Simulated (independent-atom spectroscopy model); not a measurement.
Data sheet for La₂SeO₂ from an independent-atom model

Density 6.317 g/cm³ (from a cell in the Crystallography Open Database); formula mass 389 g/mol; mass fractions La 71.5 %, Se 20.3 %, O 8.2 %.

**Electron mean free paths.** Computed with TPP-2M (inelastic) and free-atom Dirac partial waves (elastic, transport); the effective attenuation length for overlayers is L = λ(1 − 0.738 ω) with albedo ω = λ/(λ + λ_tr). The TPP-2M gap parameter is set to 0, which shortens the paths if the solid is an insulator. Both formulas are extrapolated above 2 keV.

TPP-2M valence count per formula unit: 36; free-electron plasmon energy 22.0 eV.

```
energy (eV)  inelastic λ (nm)  elastic (nm)  transport (nm)  albedo  attenuation length (nm)
        200             0.643         0.404            1.43   0.310                    0.496
        300             0.809         0.493            1.82   0.308                    0.625
       1400              2.41          1.10            8.56   0.220                     2.02
       2000              3.20          1.35            13.5   0.192                     2.74
       2640              3.99          1.59            19.6   0.169                     3.49
       3000              4.43          1.72            23.3   0.159                     3.90
       9960              12.0          3.69             135   0.082                     11.3
      10000              12.0          3.70             136   0.082                     11.3
```

**Photoelectron survey.** Simulated survey. Each area is atoms × Dirac-Hartree-Slater cross section × dipole angular factor (unpolarised light) × TPP-2M mean free path, with flat transmission and tabulated elemental binding energies, so there are no chemical shifts. The TPP-2M gap parameter is set to 0, which shortens the paths if the solid is an insulator. Listed are full shells bound by more than 14 eV, with kinetic energy above 150 eV and area above 1 % of the strongest (a doublet is listed only if both partners pass the cuts on binding and kinetic energy, and then whole if its stronger partner passes 1 %); Auger lines and the 2s levels of N, O and F are left out, and shallow levels are bands in real solids.

Conditions: photon energy 1486.7 eV, 45° between source and analyser.

| binding energy (eV) | assignment | relative intensity |
| --- | --- | --- |
| 16.8 | La 5p3/2 | 2.8 |
| 19.3 | La 5p1/2 | 1.4 |
| 34.3 | La 5s | 1.4 |
| 54.6 | Se 3d5/2 | 4.4 |
| 55.5 | Se 3d3/2 | 3.0 |
| 102.5 | La 4d5/2 | 23.6 |
| 105.3 | La 4d3/2 | 16.3 |
| 160.7 | Se 3p3/2 | 8.6 |
| 166.5 | Se 3p1/2 | 4.5 |
| 196.0 | La 4p3/2 | 16.0 |
| 205.8 | La 4p1/2 | 7.7 |
| 229.6 | Se 3s | 3.7 |
| 274.7 | La 4s | 6.0 |
| 532.0 | O 1s | 12.2 |
| 836.0 | La 3d5/2 | 100.0 |
| 853.0 | La 3d3/2 | 68.2 |
| 1128.0 | La 3p3/2 | 29.1 |
| 1209.0 | La 3p1/2 | 11.4 |

**X-ray fluorescence.** Simulated primary fluorescence of a thick homogeneous sample (Sherman equation, xraylib cascade cross sections); no secondary enhancement or detector response. Only a fixed set of main lines is modelled (Kα, Kβ; from Sc Lℓ, Lη, Lα, Lβ1-4,6,15, Lγ1-3; from Gd Mα and Mβ, which are rough), and Siegbahn partners within 80 eV are merged at their weighted mean. Lines under 1 keV or 0.3 % are left out.

Conditions: 20.216 keV photons, incidence 90°, take-off 30° from the surface.

```csv
energy (keV),assignment,relative intensity,depth (μm)
4.649,"La Lα1,2",7.0,2.5
5.042,La Lβ1,5.1,3.1
5.062,La Lβ4,1.2,3.1
5.143,La Lβ3,2.0,3.2
5.384,"La Lβ2,15",1.6,3.6
5.792,La Lγ1,0.52,1.9
6.069,"La Lγ2,3",0.38,1.6
11.208,"Se Kα1,2",100.0,6.3
12.494,"Se Kβ1,3",19.2,8.0
12.652,Se Kβ2,1.1,8.2
```

The depth is the 1/e sampling depth of each line in this geometry.
